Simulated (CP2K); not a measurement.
ScAl:

```xyz
2
Lattice="3.3703 0.0000 0.0000 0.0000 3.3703 0.0000 0.0000 0.0000 3.3703" Properties=species:S:1:pos:R:3 pbc="T T T"
Sc    1.6852    1.6852    1.6852
Al    0.0000    0.0000    0.0000
```

The cell comes from a database or a generator and needn't be the stable form of this composition.

Base run:

| Quantity | Value |
| --- | --- |
| Program | CP2K 2026.2 |
| Functional | r2SCAN |
| Potentials or basis | POTENTIAL_UZH Sc GTH-PBE-q11, Al GTH-PBE-q3; TZVP-MOLOPT-PBE-GTH basis |
| Density cutoff | 9184 eV |
| k mesh | 8 × 8 × 8 |
| Occupations | fermi-dirac, width 0.05 eV |
| Spin | no spin polarisation |

Its results: band gap on the k mesh none (metal or under the smearing width); pressure 0.5 GPa.

Question: After a change of settings the same cell gave: band gap on the k mesh none (metal or under the smearing width); pressure -0.9 GPa. Which change was it?
A. functional from r2SCAN to BLYP
B. functional from r2SCAN to PBE
C. functional from r2SCAN to LDA
D. functional from r2SCAN to vdW-DF-cx

Answer: D.

Caveats: the potentials were made for another functional, which shifts forces and pressure; the basis of atomic orbitals isn't converged, which shifts pressures, moduli and gaps.

Timing: 7 timed runs behind this (inputs of 2 atoms) took 28 to 72 s of wall time each (median 31 s), on one thread of Intel Xeon 6975P-C (Granite Rapids). For example: PBE single point, 28 s; LDA band structure, 30 s; vdW-DF-cx single point, 31 s; r2SCAN band structure, 72 s. Each time covers all that its run computed. The hosts were shared with other jobs, which can slow a run.
